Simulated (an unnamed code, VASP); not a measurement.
# Cr in VASP and in the unnamed code

File INCAR:

```
SYSTEM = Cr
  ALGO = Normal
  EDIFF = 1E-6
  EDIFFG = -0.01
  ENCUT = 600
  GGA = CA
  IBRION = 2
  ISIF = 3
  ISMEAR = 0
  LASPH = .TRUE.
  LCHARG = .FALSE.
  LREAL = .FALSE.
  LWAVE = .FALSE.
  NELM = 80
  NSW = 50
  PREC = Accurate
  SIGMA = 0.05
```

The input KPOINTS:

```
k-points
0
G
  22 22 22
  0 0 0
```

POSCAR

```
Cr
1.0
   -1.3942323889      1.3942323889      1.3942323889
    1.3942323889     -1.3942323889      1.3942323889
    1.3942323889      1.3942323889     -1.3942323889
Cr
1
Direct
    0.0000000000      0.0000000000      0.0000000000
```

Input for the unnamed code:

```yaml
crystal:
  lattice:
    - [-1.3942323889, 1.3942323889, 1.3942323889]
    - [1.3942323889, -1.3942323889, 1.3942323889]
    - [1.3942323889, 1.3942323889, -1.3942323889]
  atoms:
    - { symbol: Cr, position: [0.0, 0.0, 0.0] }
basis:
  ecutwfc: 420
  ecutrho_ratio: 4
kpoints:
  mp_grid: { grid: [22, 22, 22] }
hamiltonian:
  xc: lda
scf:
  occupations: { method: gaussian, width: 0.05 }
output:
  forces: true
  stress: true
  eigenvalues: true
relax:
  f_tol: 0.01
  max_steps: 30
  cell: { stress_tol: 0.05 }
```

Alike in both runs: task relaxation of cell and atoms; functional LDA; k mesh 22 × 22 × 22; occupations gaussian, width 0.05 eV; no spin polarisation.

|  | VASP | unnamed code |
| --- | --- | --- |
| version | VASP 6.6.1 | unnamed code |
| potentials or method | VASP PAW LDA potentials, release 64 (Cr_pv) | scalar-relativistic, plane waves, PAW |
| plane-wave cutoff (eV) | 600 | 420 |
| valence electrons in the cell | 12 | 14 |

|  | VASP | unnamed code | unnamed code less VASP |
| --- | --- | --- | --- |
| gap on the k mesh at the Fermi level, each at its own relaxed structure (eV) | none | none | - |
| relaxed volume (Å³/atom) | 10.84 | 10.84 | 0.000 |
| relaxed cell length with the largest relative difference (Å) | 2.415 | 2.415 | 0.0000 |

A gap of «none» marks a metal or a gap that the smearing closes. The two sets of potentials don't hold the same shells in valence.

Caveats: the relaxation stopped at its first step, so nothing moved; the run has no spin polarisation. Spin polarisation is off, so any magnetic state and its effect on volume and gap are missing.

Time and hardware:

|  | VASP | unnamed code |
| --- | --- | --- |
| wall time | not given | 4.8 s |
| run on | 1 core | 1 thread |
| processor | AMD EPYC 7R43 (Zen 3) | Arm Neoverse V2 |
| launch command | `mpirun -np 1 vasp_std > vasp.out` | `dft run input.yaml --threads 1 --pin off --max-ram 2560MiB --backend cpu --events-out ev --progress --plain --runs-dir out` |

Each run was timed once on a host shared with other jobs, which can slow it. The unnamed code's time covers its whole relaxation, of 2 steps. The unnamed code was a development build.
